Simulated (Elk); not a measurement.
Runs of Elk 11.2.3 (patched build) on GaP. The structure is cubic, space group F-43m (No. 216). The conventional cell has a = 5.451 Å, b = 5.451 Å, c = 5.451 Å, α = 90.00°, β = 90.00°, γ = 90.00°. Ga (site symmetry -43m) has 4 P at 2.36 Å as nearest neighbours. Around P (site symmetry -43m) lie 4 Ga at 2.36 Å. 

```csv
task,level,potentials or basis,k mesh,smearing,band path,tasks,muffin-tin radii,gmaxvr,lmaxapw,rgkmax,mesh quality,gap on the mesh (eV)
band structure,LDA,APW+lo,8 × 8 × 8,fermi-dirac 0.05 eV,G-X-W-K-G-L-U-W-L-K,"[0, 21]","P 2.04, Ga 2.22 bohr",14,9,8,not flagged,(a)
band structure,PBE,APW+lo,8 × 8 × 8,fermi-dirac 0.05 eV,G-X-W-K-G-L-U-W-L-K,"[0, 21, 33, 43, 53]","P 2.04, Ga 2.22 bohr",14,9,8,not flagged,1.64
band structure,TB-mBJ,APW+lo,8 × 8 × 8,fermi-dirac 0.05 eV,G-X-W-K-G-L-U-W-L-K,"[0, 21, 33, 43, 53]","Ga 2.22, P 2.04 bohr",14,9,8,not flagged,2.34
single point,PBE,APW+lo converged,8 × 8 × 8,fermi-dirac 0.05 eV,-,"[0, 33, 43, 53]","Ga 2.17, P 1.99 bohr",20,10,10,not flagged,1.64
```

Alike in all rows: no spin polarisation; cell as given.

Q: Fill in the values left out.

A: (a) 1.49.

Caveats: this is a model potential without an energy functional, so only levels have meaning (some runs).

A k mesh can miss the band edges, and the runs leave out spin-orbit coupling on Ga.

Not every run made on this cell is shown here.

Wall times with 2 atoms in the input: LDA band structure, 11 s; PBE band structure, 15 s; TB-mBJ band structure, 33 s; PBE single point, 1.7 min. They ran on 4 threads of various AMD EPYC and Arm Neoverse processors. Launch command: `OMP_NUM_THREADS=4 elk`. This isn't a like-for-like benchmark. The hosts were shared with other jobs.
